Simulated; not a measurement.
ThS:

```xyz
2
Lattice="0.0000 2.8410 2.8410 2.8410 0.0000 2.8410 2.8410 2.8410 0.0000" Properties=species:S:1:pos:R:3 pbc="T T T"
Th    0.0000    0.0000    0.0000
S     2.8410    2.8410    2.8410
```

Base run:

```yaml
Program: an electronic-structure code
Functional: PBE
Potentials_or_basis: built-in PAW
Cutoff: "420 eV (not typed: the program's choice for these potentials)"
k_mesh: 8 × 8 × 8
Occupations: fermi-dirac, width 0.05 eV
Spin: no spin polarisation
```

Its results: band gap on the k mesh none (metal or under the smearing width); pressure 2.4 GPa.

Problem. The run is repeated on the same cell with these changes: functional from PBE to PBE0; k mesh from 8 × 8 × 8 to 5 × 5 × 5. What comes out?

Solution. Band gap on the k mesh none (metal or under the smearing width); pressure 0.8 GPa.

Several settings changed at once, so the effect can't be laid on one alone.

Caveats: some runs use coarse meshes; spin-orbit coupling is left out, which moves the levels of the heavy elements; the magnetic or orbital state may not be the lowest (some runs); the PAW data sets come from PBE, with cores solved anew for the run's functional, which leaves a small shift of forces and pressure (some runs); the thresholds are loose for stress (some runs).

Of two timed runs behind this (inputs of 2 atoms), the shorter took 0.9 s of wall time and the longer 23 s, on 2 threads of Arm Neoverse V1. Among them: PBE single point, 0.9 s. Launch command: `dft run input.yaml --threads 2 --pin off --max-ram 5120MiB --backend cpu --events-out ev --progress --plain --runs-dir out`. The hosts were shared, so the times are rough. The program was a development build.
